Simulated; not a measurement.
## Defect calculation, host AlP

All numbers below come from an electronic-structure code, DFT PBE, scalar-relativistic, plane waves, PAW. (420 eV cutoff, 2×2×2 k-mesh, shifted by half a step, Gaussian smearing of 0.01 eV, collinear spin in charge +1 alone)

Host crystal, relaxed:

```
Al P
1.0
     3.88762    0.00000    0.00000
    -1.94381    3.36678    0.00000
     0.00000    0.00000    6.38084
Al P
2 2
Direct
  0.33333 0.66667 0.00005
  0.66667 0.33333 0.50005
  0.33333 0.66667 0.37495
  0.66667 0.33333 0.87495
```

Supercell of 36 atoms, rows in host cell vectors: -1 1 -1; 2 1 -1; -1 -2 -1. Atoms relax at the host's cell from a start displaced at random by 0.05 Å near the defect, so other minima may exist. The cell is small, so energies carry finite-size errors of tenths of an eV. The host's Kohn–Sham gap is 1.96 eV. Atoms are taken from and returned to the elements' standard states. Charged cells are corrected for image charges with the computed static dielectric tensor (mean 10.5) and aligned with the host's potential at far atoms (alignment terms reach 0.54 eV). No band-filling term is added, and the Fermi level counts from the host's valence band top.

Spin-orbit coupling is left out, which matters for the bands and energies of heavy elements.

The defect is a foreign atom on an Al site at (0.333, 0.667, 0.000) of the host cell.

```json
{"charge": "+2", "E_f at the valence band top (eV)": "1.51", "over the neutral state (eV)": "-1.43", "moment (μB)": "0.00", "largest move (Å)": "0.13", "atoms near the site": "3 P at 2.51 Å, 1 P at 2.52 Å"}
{"charge": "+1", "E_f at the valence band top (eV)": "1.94", "over the neutral state (eV)": "-1.00", "moment (μB)": "0.50", "largest move (Å)": "0.26", "atoms near the site": "2 P at 2.58 Å, 2 P at 2.59 Å"}
{"charge": "0", "E_f at the valence band top (eV)": "2.94", "over the neutral state (eV)": "0.00", "moment (μB)": "0.00", "largest move (Å)": "0.29", "atoms near the site": "2 P at 2.64 Å, 1 P at 2.65 Å, 1 P at 2.68 Å"}
```

Among the charges computed the stable one is +2 at the valence band top, changing to +1 at 0.43 eV, changing to 0 at 1.00 eV. In charge +1 the cell has partly filled bands: a level of the defect may be part filled, the carrier may sit in the host's bands, or levels may cross between the k points, so transitions that involve it are doubtful. Fractional moments come from partly filled bands of the small cell.

Question: Which element is it? Judge by the nearest distance in charge 0 and covalent radii.
A. Ga
B. Ba
C. Sr
D. Co
E. Sb

Answer: E. The nearest neighbour is P at 2.64 Å, and the summed covalent radii with P are 3.22 Å for Ba, 2.33 Å for Co, 2.29 Å for Ga, 2.46 Å for Sb, 3.02 Å for Sr, so Sb fits best. Bonds can miss such sums by a tenth of an ångström or more.

This wurtzite form isn't the usual stable structure of the compound.

Run times: 7 of the runs behind this took 1.9 s to 3.9 min of wall time each (median 18 s), on 1 to 4 threads of AMD EPYC 7R43 (Zen 3) or Intel Xeon Platinum 8488C (Sapphire Rapids), where recorded. For example: PBE single point, 12 s on 4 threads; PBE relaxation (3 runs), 67 s to 3.9 min each on 4 threads. Launch command of the longest: `dft run input.yaml --threads 4 --pin off --max-ram 10240MiB --backend cpu --events-out ev --progress --plain --runs-dir out`. This isn't a like-for-like benchmark. Some machines were shared, so the times are rough. The program was a development build.
